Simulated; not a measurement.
# Zn2In2S5, settings compared

input.yaml:

```yaml
crystal:
  lattice:
    - [3.845804, 0.0, 0.0]
    - [-1.922902, 3.330566, 0.0]
    - [-1.922902, 1.110189, 15.406519]
  atoms:
    - { symbol: S, position: [0.607, 0.393, 0.821] }
    - { symbol: S, position: [0.469, 0.531, 0.407] }
    - { symbol: S, position: [0.744, 0.256, 0.232] }
    - { symbol: S, position: [0.005, 0.995, 0.015] }
    - { symbol: S, position: [0.868, 0.132, 0.604] }
    - { symbol: In, position: [0.106, 0.894, 0.318] }
    - { symbol: In, position: [0.921, 0.079, 0.763] }
    - { symbol: Zn, position: [0.691, 0.309, 0.073] }
    - { symbol: Zn, position: [0.521, 0.479, 0.563] }
  symmetry: { tolerance: 0.0003 }
kpoints:
  mp_grid: { grid: [5, 5, 5], shift: [0, 0, 0] }
magnetization:
  spin_polarized: false
scf:
  occupations: { method: fermi_dirac }
hamiltonian:
  pseudopotentials: { kind: paw }
  xc: pbe
basis:
  ecutwfc: 420
output:
  forces: true
  stress: true
  eigenvalues: true
```

Run with:

```bash
dft run input.yaml --threads 1 --pin off --max-ram 2560MiB --backend cpu --events-out ev --progress --plain --runs-dir out
```

Origin of the cell: a database entry, scaled a little.

The smearing width isn't typed, so it takes its default of 0.1 eV.

Output of this run (shortened):

```
Warning: crystal.lattice misses the space group found at crystal.symmetry.tolerance 3.0e-4 in a digit that the deck types, which is why this is a warning: making the lattice exact moves one o […]
Pseudopotentials: kind: paw
Pseudopotential: S, paw, valence charge 6, recommended cutoff 420 eV (normal), S.paw
Pseudopotential: In, paw, valence charge 13, recommended cutoff 420 eV (normal), In.paw
Pseudopotential: Zn, paw, valence charge 12, recommended cutoff 420 eV (normal), Zn.paw
Functional definition: PBE
  exchange = pbe_x(kappa = kappa, mu = beta*pi^2/3)
  correlation = pbe_c(beta = beta)
Crystal: 9 atoms, lattice volume = 197.338 Å³
Basis set: ecut = 420 eV, 3831 PW (Γ), exchange–correlation on 54×54×216 points (8 copies of the dense FFT grid, shifted against one another)
Bands: 49, of which v1, the nominal top of the filled ones, is band 40 counted from 1 (39 counted from 0)
Symmetry: 6 space group operations
[… 8 lines left out …]
Initial density: superposition of atomic densities (neutral atoms: chi_scale 0, normalization atom), corrected by the library's trained network
Functional: x = pbe(κ = 0.804, μ = 0.219515), c = pbe(β = 0.066725)
SCF iter   1: F=—  HF=-22348.984416 eV  Δρ=2.49e-3  dr2=7.79e-2  defer=1
SCF iter   2: F=—  HF=-22348.995370 eV  Δρ=3.19e-3  dr2=1.38e-1  defer=19
SCF iter   3: F=—  HF=-22348.976260 eV  Δρ=1.39e-3  dr2=3.16e-2  defer=19
SCF iter   4: F=—  HF=-22348.971232 eV  Δρ=3.88e-4  dr2=1.47e-3  defer=3
SCF iter   5: F=—  HF=-22348.970947 eV  Δρ=1.08e-4  dr2=5.88e-5  defer=3
SCF iter   6: F=—  HF=-22348.971084 eV  Δρ=4.94e-5  dr2=1.02e-5  defer=3
SCF iter   7: F=—  HF=-22348.971083 eV  Δρ=1.40e-5  dr2=1.01e-6  defer=3
SCF iter   8: F=-22348.971083 eV  HF=-22348.971083 eV  Δρ=6.10e-6  dr2=9.40e-8
SCF 1 converged in 8 iterations: F = -22348.971083 eV  dr2 = 9.40e-8
SCF converged after 8 iterations
Free energy (F): -22348.971083 eV
Harris-Foulkes:  -22348.971083 eV  (|F-HF|=7.60e-9)
Internal energy: -22348.947689 eV  (E = F + TS)
E sigma→0 (E₀):  -22348.959386 eV
Entropy (-TS):   -0.023394 eV (-2.599 meV/atom)
Fermi energy:    7.432952 eV
--- Per-component energies (eV) ---
  E_band       = -112.534490
  E_kinetic    = 1286.835767
  E_local      = -7523.469304  (includes V_loc(G=0)·N_el)
  E_nonlocal   = 2109.774787
  E_hartree    = 3094.215889
  E_xc         = -1189.842782
  E_vxc        = -739.182418  (∫ρ·V_xc dr)
  E_paw        = -14973.597848  (= ΣΔE_a)
  E_vpaw       = -1434.932639  (= ΣTr[D̂ρ^β])
  E_aug_tail   = -0.000649  (compensation charges beyond the density's cutoff)
  E_ewald      = -5152.863548
  E_smearing   = -0.023394  (= −TS)
  Σ components = -22348.971083   (vs F -22348.971083, Δ=0.00e0)
--- Forces (eV/Å), atoms counted from 1 ---
  atom   1  S     -0.000000     0.000000     1.197485
  atom   2  S      0.000000     0.000000     1.424320
  atom   3  S     -0.000000    -0.000000    -0.493975
  atom   4  S      0.000000     0.000000     0.552894
  atom   5  S      0.000000    -0.000000    -0.052971
  atom   6  In     0.000000    -0.000000    -0.473273
  atom   7  In     0.000000    -0.000000    -0.058551
  atom   8  Zn    -0.000000    -0.000000    -0.591680
  atom   9  Zn    -0.000000    -0.000000    -1.504195
  max |Σ_I F_I| component: 5.37e-5 eV/Å
--- Stress (GPa, compression-positive) ---
        5.488896       0.000000      -0.000000
        0.000000       5.488896      -0.000000
       -0.000000      -0.000000       2.404513
  P = ⅓ Tr σ = 4.4608 GPa (44.608 kbar)
```

The same input was run again with these changes:

1. `scf.eigensolver.kind` default → davidson; `basis.xc_grid` default → 1
2. `kpoints.mp_grid.shift` [0, 0, 0] → [0.5, 0.5, 0.5]
3. `total_charge` default → -1
4. `magnetization` { spin_polarized: false } → default; `crystal.atoms[0].spin` default → 2.0; `scf.max_iter` default → 100; typed moments: S1 2

| run | end | SCF iterations | P (GPa) | max force component (eV/Å) | gap on mesh (eV) | moment (μB) | ΔE(σ→0) (meV/atom) |
| --- | --- | --- | --- | --- | --- | --- | --- |
| base | converged | 8 | 4.46 | 1.504 | none | – | 0 |
| 1 | converged | 9 | 4.46 | 1.504 | none | – | -0.01 |
| 2 | converged | 9 | 4.39 | 1.535 | – | – | -0.51 |
| 3 | converged | 13 | – | 1.374 | – | – | – |
| 4 | input refused | 0 | – | – | – | – | – |

Energies are compared only where functional, datasets, charge and starting cell are the same.

Caveats of the base run: the k mesh is coarse if the cell is a metal.

Run 2: the k mesh keeps only part of the crystal's symmetry.
Run 3: charged cell with a uniform background, whose pressure depends on convention; no moments, though an odd count or open d shells may carry them.

The base run ran for 9.1 s on 1 thread of Intel(R) Xeon(R) Platinum 8488C (Sapphire Rapids), on a shared host, peak memory 0.54 GiB, from the program's own first density.
